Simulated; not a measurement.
## CrB2

Level of theory: DFT, r²SCAN, scalar-relativistic, collinear spin; plane waves to 500 eV with PAW datasets, Γ-centred 14×7×12 mesh, 0.05 eV Gaussian smearing. The datasets are the program's generated set soft_2.

```
CELL_PARAMETERS angstrom
2.98055 0.00000 0.00000
-2.98055 5.10928 0.00000
0.00000 0.00000 3.08119
ATOMIC_POSITIONS crystal
Cr 0.00000 0.00000 0.00000
B 0.33378 0.33378 0.50000
B 0.66622 0.16622 0.50000
Cr 0.00000 0.50000 0.00000
B 0.33378 0.83378 0.50000
B 0.66622 0.66622 0.50000
```

The chain of runs began from a cell as deposited in COD, expanded in volume.

Magnetic state: antiferromagnetic, site spin moments Cr 1.91, -1.91 μB.

The run above is the reference. The same cell was run again with other input settings; several of them aren't fit for production, so the rows show the settings' effect and aren't properties of the material.

| keys changed | outcome | ΔE (meV/atom) | P (GPa) | gap on the mesh (eV) | cell moment (μB) | largest force component (eV/Å) | SCF iterations | rough core-seconds | new warnings |
| --- | --- | --- | --- | --- | --- | --- | --- | --- | --- |
| none (reference) | converged | 0.0 | 0.0 | metal | 0.00 | 0.000 | – | – | – |
| basis.xc_grid: 3; hamiltonian.xc: "r2scan" → "pbe" | converged | – | -3.8 | metal | 0.00 | 0.156 | 12 | 80 | – |
| hamiltonian.dispersion: "d3bjatm" | converged | – | -1.9 | metal | 0.00 | 0.000 | 16 | 160 | – |

ΔE is the energy with the smearing extrapolated to zero. It is left out where the change alters the Hamiltonian or the spin treatment. The varied runs start from atomic densities (corrected by the program's trained start where that serves), with the default search for lower states unless a row changes it, while the reference went on from a saved state, so a magnet may end in another state whatever the setting.

(1) What happens with these changes: hamiltonian.xc: "r2scan" → "lda"?

(2) What happens with these changes: hamiltonian.xc: "r2scan" → "lda"; scf.mixing.algorithm: "broyden"; scf.mixing.beta: 0.05; basis.ecutrho_ratio: 4 → 9?

Answers:

(1) outcome converged, P (GPa) -18.8, gap on the mesh (eV) metal, cell moment (μB) 0.00, largest force component (eV/Å) 0.164, SCF iterations 13, rough core-seconds 80.

(2) outcome converged, P (GPa) -18.8, gap on the mesh (eV) metal, cell moment (μB) 0.00, largest force component (eV/Å) 0.164, SCF iterations 24, rough core-seconds 120, new warnings anti translation declined.

The pair part of a dispersion correction pulls inward (a three-body part mostly pushes out), and in metals and ionic crystals with large ions it often overbinds.

3 further runs (cut off, refused for memory, with changed atoms or starts, or in doubt) are left out.

Of the reference: The run wasn't fully tested for a lower electronic state. Site moments are of spin, integrated over atomic spheres.

Hardware used for the timed runs behind this: 4 threads of Arm Neoverse V1. The hosts were shared, and the program was a development build.
